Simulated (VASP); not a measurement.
# ScAl (P4mm) in VASP: further runs

The runs below take ScAl through single point, with PBE.

Everything below comes from runs of VASP 6.6.1. Logs are shortened: lines on timing, memory, paths and dates and some standing lists are left out, and cuts for length are marked.

## 1. The cell of the first run

It takes space group P4mm (No. 99, tetragonal). Conventional cell: a = 3.370 Å, b = 3.370 Å, c = 3.370 Å, α = 90.00°, β = 90.00°, γ = 90.00°. Sc (site symmetry 4mm) is surrounded by 8 Al at 2.79 to 3.05 Å. Al (site symmetry 4mm) is surrounded by 8 Sc at 2.79 to 3.05 Å.

The cell comes from a database or a generator and needn't be the stable form of this composition.

## 2. Single point, PBE (all Al atoms moved +0.225 Å, as atom 2 along Cartesian [1 0 0])

The input, INCAR:

```
ALGO     = Fast           # electronic algorithm
EDIFF    = 1E-6           # SCF threshold, eV
ENCUT    = 520            # plane-wave cutoff, eV
GGA      = PE             # functional
ISIF     = 2              # what is computed and relaxed
ISMEAR   = 0              # smearing method
LASPH    = True           # aspherical terms in the spheres
LCHARG   = False          # write CHGCAR
LREAL    = False          # projectors in reciprocal space
LWAVE    = False          # write WAVECAR
NBANDS   = 14             # bands
NELM     = 100            # most SCF steps
PREC     = Accurate       # precision mode
SIGMA    = 0.15           # smearing width, eV
```

The input, KPOINTS:

```
k-points
0
Gamma
  14 14 14
```

The input, POSCAR:

```
ScAl
1.0
    3.3703489700      0.0000000000      0.0000000000
    0.0000000000      3.3703489700      0.0000000000
    0.0000000000      0.0000000000      3.3703489700
Sc Al
1 1
Direct
    0.5000000000      0.5000000000      0.5000000000
    0.0667586656      0.0000000000      0.0000000000
```

Potentials or basis: VASP PAW PBE potentials, release 64 (Sc_sv, Al).

On the command line:

```sh
$ cat potpaw_PBE.64/Sc_sv/POTCAR potpaw_PBE.64/Al/POTCAR > POTCAR
$ mpirun -np 1 vasp_std > vasp.out
```

OUTCAR:

```text
EDIFF = 1E-6
   ENCUT = 520
   GGA = PE
   ISIF = 2
   ISMEAR = 0
   LASPH = True
   LREAL = False
   NELM = 100
   PREC = Accurate

 ion  position               nearest neighbor table
   1  0.500  0.500  0.500-   2 2.79   2 2.79   2 2.79   2 2.79   2 3.05   2 3.05   2 3.05   2 3.05

   2  0.067  0.000  0.000-   1 2.79   1 2.79   1 2.79   1 2.79   1 3.05   1 3.05   1 3.05   1 3.05

  LATTYP: Found a simple cubic cell.
 ALAT       =     3.3703489700

  Lattice vectors:

 A1 = (   3.3703489700,   0.0000000000,   0.0000000000)
 A2 = (   0.0000000000,   3.3703489700,   0.0000000000)
 A3 = (   0.0000000000,   0.0000000000,   3.3703489700)

Analysis of symmetry for initial positions (statically):
=====================================================================
 Subroutine PRICEL returns:
 Original cell was already a primitive cell.

 Routine SETGRP: Setting up the symmetry group for a
 simple cubic supercell.

 Subroutine GETGRP returns: Found  8 space group operations
 (whereof  8 operations were pure point group operations)
 out of a pool of 48 trial point group operations.

The static configuration has the point symmetry C_4v.

Analysis of symmetry for dynamics (positions and initial velocities):
=====================================================================
 Subroutine PRICEL returns:
 Original cell was already a primitive cell.

 Routine SETGRP: Setting up the symmetry group for a
 simple cubic supercell.

 Subroutine GETGRP returns: Found  8 space group operations
 (whereof  8 operations were pure point group operations)
 out of a pool of 48 trial point group operations.

The dynamic configuration has the point symmetry C_4v.

 Subroutine INISYM returns: Found  8 space group operations
 (whereof  8 operations are pure point group operations),
 and found     1 'primitive' translations

----------------------------------------------------------------------------------------

                                     Primitive cell

  volume of cell :      38.2846

  direct lattice vectors                    reciprocal lattice vectors
     3.370348970  0.000000000  0.000000000     0.296705181  0.000000000  0.000000000
     0.000000000  3.370348970  0.000000000     0.000000000  0.296705181  0.000000000
     0.000000000  0.000000000  3.370348970     0.000000000  0.000000000  0.296705181

  length of vectors
     3.370348970  3.370348970  3.370348970     0.296705181  0.296705181  0.296705181

  position of ions in fractional coordinates (direct lattice)
     0.500000000  0.500000000  0.500000000
[... 86 lines left out ...]
   POTIM  = 0.5000    time-step for ionic-motion
   TEBEG  =    0.0;   TEEND  =   0.0 temperature during run
   PSTRESS=    0.0 pullay stress
   NELECT =      14.0000    total number of electrons
   NUPDOWN=      -1.0000    fix difference up-down
   EMIN   =  10.00;   EMAX   =-10.00  energy-range for DOS
   EFERMI =   0.00;   METHOD = LEGACY
   ISMEAR =     0;   SIGMA  =   0.15  broadening in eV -4-tet -1-fermi 0-gaus
   EFERMI_NEDOS =   21; number of points for ismear=-14 and -15
   IALGO  =     68    algorithm
   IMIX   =      4    mixing-type and parameters
     AMIX     =   0.40;   BMIX     =  1.00
     AMIX_MAG =   1.60;   BMIX_MAG =  1.00
  volume/ion in A,a.u.               =      19.14       129.18
  Fermi-wavevector in a.u.,A,eV,Ry     =   1.170692  2.212287 18.647052  1.370520
  Thomas-Fermi vector in A             =   2.307147
   LORBIT       =      0    0 simple, 1 ext, 2 COOP (PROOUT), +10 PAW based schemes
   GGA     = PE    functional components
   LHFCALC =     F    Hartree Fock is set to
   AEXX    =    0.0000 exact exchange contribution
   IVDW    =     0    specifies the selected vdW correction
   LEPSILON=     F    determine dielectric tensor
   LRPA    =     F    only Hartree local field effects (RPA)
 non-spin polarized calculation
 RMM-DIIS sequential band-by-band and
 Gauss-broadening in eV      SIGMA  =   0.15
  energy-cutoff  :      520.00
  volume of cell :       38.28
 maximum number of plane-waves:      1064
 NGX is ok and might be reduce to    28
   NGX = 13   NGY = 13   NGZ = 13

 number of electron      14.0000002 magnetization

 Free energy of the ion-electron system (eV)
  ---------------------------------------------------
  ext. energy  EPLUGINS =         0.00000000
  ---------------------------------------------------
  free energy    TOTEN  =       -10.76625140 eV

  energy without entropy =      -10.75724193  energy(sigma->0) =      -10.76174667

 E-fermi :   6.0559     XC(G=0): -10.3003

 val. band max:        6.0390048156   @ k =   0.1429   0.0714   0.4286
 cond. band min:       6.0559737463   @ k =   0.5000   0.3571   0.0000
 fundamental gap:      0.0169689306
 Fermi energy:         6.0558693723

 k-point     1 :       0.0000    0.0000    0.0000
  band No.  band energies     occupation
      1     -43.3764      2.00000
      2     -21.9690      2.00000
      3     -21.9636      2.00000
      4     -21.9636      2.00000
      5      -2.4058      2.00000
      6       5.3398      2.00000
      7       5.3590      2.00000
      8       8.6948      0.00000
      9       8.6948      0.00000
     10       8.7344      0.00000
     11       9.8925      0.00000
     12       9.8925      0.00000
     13       9.9539      0.00000
     14      14.5426      0.00000
[... 377 lines left out ...]
      1     -43.3668      2.00000
      2     -22.0773      2.00000
      3     -21.9625      2.00000
      4     -21.9530      2.00000
      5      -1.2247      2.00000
      6       3.7637      2.00000
      7       5.8124      1.97827
      8       7.1990      0.00000
      9       7.3426      0.00000
     10       8.7576      0.00000
     11       9.2745      0.00000
     12      11.6858      0.00000
     13      12.2187      0.00000
     14      13.3897      0.00000

 [... further k-points ...]
[... 5 lines left out ...]
  --------------------------------------------------------------------------------------
  -------------------------------------------------------------------------------------
  Total        0.3376867      0.5598469      0.5598469      0.0000000      0.0000000     -0.0000000
  in kB       14.1318799     23.4290819     23.4290819      0.0000000      0.0000000     -0.0000000
  external PRESSURE =      20.3300146 kB  Pullay stress =       0.0000000 kB

 VOLUME and BASIS-vectors are now :
 -----------------------------------------------------------------------------
  energy-cutoff  :      520.00
  volume of cell :       38.28
      direct lattice vectors                 reciprocal lattice vectors
     3.370348970  0.000000000  0.000000000     0.296705181  0.000000000  0.000000000
     0.000000000  3.370348970  0.000000000     0.000000000  0.296705181  0.000000000
     0.000000000  0.000000000  3.370348970     0.000000000  0.000000000  0.296705181

 POSITION                                       TOTAL-FORCE (eV/Angst)
 -----------------------------------------------------------------------------------
      1.68517      1.68517      1.68517         1.116447      0.000000     -0.000000
      0.22500      0.00000      0.00000        -1.116447     -0.000000      0.000000
 -----------------------------------------------------------------------------------
    total drift:                               -0.000600      0.000000      0.000000

  FREE ENERGIE OF THE ION-ELECTRON SYSTEM (eV)
  ---------------------------------------------------
  free  energy   TOTEN  =       -10.7662514012 eV

  energy  without entropy=      -10.7572419300  energy(sigma->0) =      -10.76174667
```

Wall time 4.4 min (1 thread of AMD EPYC 7R43 (Zen 3), shared host); peak memory 0.24 GiB.

Results:

| Property | Result |
| --- | --- |
| Free energy | -10.7663 eV |
| Pressure | 2.0 GPa |
| Largest force | 1.116 eV/Å |
| Band gap on the k mesh | none (metal or under the smearing width) |

Forces in eV/Å, atoms in the order of the input:
```
Sc   1.116  0.000  0.000
Al  -1.116  0.000  0.000
```

Stress tensor (GPa, compression positive):
```
1.41 0.00 0.00
0.00 2.34 0.00
0.00 0.00 2.34
```

Caveat: forces of over 1 eV/Å show positions far from the minimum, so gaps and moduli don't describe the material at rest.

## 3. Single point, PBE (all Al atoms moved +0.263 Å, as atom 2 along Cartesian [1 0 0])

The input, INCAR:

```
PREC = Accurate
ENCUT = 520
EDIFF = 1E-6
ISMEAR = 0
SIGMA = 0.15
LREAL = False
LASPH = True
NELM = 100
ALGO = Fast
ISIF = 2
LWAVE = False
LCHARG = False
GGA = PE
NBANDS = 14
```

The input, KPOINTS:

```
Automatic mesh
0
Gamma
  14 14 14
```

POSCAR: that of step 2 with these lines changed.

```diff
@@ -9,2 +9,2 @@
     0.5000000000      0.5000000000      0.5000000000
-    0.0667586656      0.0000000000      0.0000000000
+    0.0778851099      0.0000000000      0.0000000000
```

Potentials or basis: VASP PAW PBE potentials, release 64 (Sc_sv, Al).

On the command line:

```sh
$ cat potpaw_PBE.64/Sc_sv/POTCAR potpaw_PBE.64/Al/POTCAR > POTCAR
$ mpirun -np 1 vasp_std > vasp.out
```

Wall time 4.3 min (1 thread of AMD EPYC 7R43 (Zen 3), shared host); peak memory 0.24 GiB.

Results (log left out):

```yaml
Free_energy: -10.7209 eV
Pressure: 2.5 GPa
Largest_force: 1.300 eV/Å
Band_gap_on_the_k_mesh: none (metal or under the smearing width)
```

Forces on the atoms (eV/Å):
```
Sc   1.300  0.000  0.000
Al  -1.300  0.000  0.000
```

Stress tensor (GPa, compression positive):
```
1.65 0.00 0.00
0.00 2.94 0.00
0.00 0.00 2.94
```

Levels at points of the mesh, in eV from the Fermi level:
```
           k point  band 4  band 5  band 6  band 7  band 8  band 9  band 10  band 11
(0.00, 0.00, 0.00)  -28.01   -8.45   -0.73   -0.70    2.63    2.63     2.67     3.88
(0.50, 0.00, 0.00)  -27.99   -5.72   -4.50    0.20    0.82    0.82     2.90     3.83
(0.00, 0.50, 0.00)  -27.99   -5.68   -4.52    0.23    0.71    0.87     2.92     3.79
(0.50, 0.50, 0.00)  -27.97   -4.67   -1.93   -1.87   -0.73    1.43     1.56     3.68
(0.00, 0.50, 0.50)  -27.98   -4.75   -1.87   -1.87   -0.75    1.63     1.63     3.70
(0.50, 0.50, 0.50)  -28.14   -2.66   -2.50   -2.50   -0.38    2.84     2.84     3.00
```

Caveat: forces of over 1 eV/Å show positions far from the minimum, so gaps and moduli don't describe the material at rest.
